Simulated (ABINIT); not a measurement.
**HgF2: single point with PBE**

Crystal: HgF2.

```xyz
3
Lattice="0.0000 2.7700 2.7700 2.7700 0.0000 2.7700 2.7700 2.7700 0.0000" Properties=species:S:1:pos:R:3 pbc="T T T"
Hg    0.0000    0.0000    0.0000
F     4.1550    4.1550    4.1550
F     1.3850    1.3850    1.3850
```

* Program: ABINIT 10.8.3 (patched build)
* Task: single point
* Functional: PBE
* Potentials or basis: JTH PAW PBE v2.0
* Cutoff: 517 eV
* k mesh: 6 × 6 × 6
* Occupations: fermi-dirac, width 0.05 eV
* Spin: spin-orbit coupling, no magnetisation

```yaml
Band_gap_on_the_k_mesh: 0.50 eV, direct
Valence_electrons_inside_the_program's_atomic_spheres: Hg 9.75; F 5.64
```

Levels at points of the mesh, in eV from the valence-band top:
```
           k point  band 22  band 23  band 24  band 25  band 26  band 27  band 28  band 29  band 30  band 31
(0.00, 0.00, 0.00)    -0.47    -0.47    -0.47     0.00     0.00     0.50     0.50    10.02    10.02    11.99
(0.50, 0.00, 0.00)    -2.59    -0.70    -0.70    -0.17    -0.17     4.21     4.21     7.77     7.77    12.07
(0.50, 0.50, 0.00)    -1.48    -0.67    -0.67    -0.44    -0.44     4.84     4.84     8.08     8.08    11.32
```

Wall time 5 min on 1 thread of Arm Neoverse V1, with other jobs on the host, peak memory 0.14 GiB.

 PBE gaps usually lie below the measured ones, often by a third to a half.
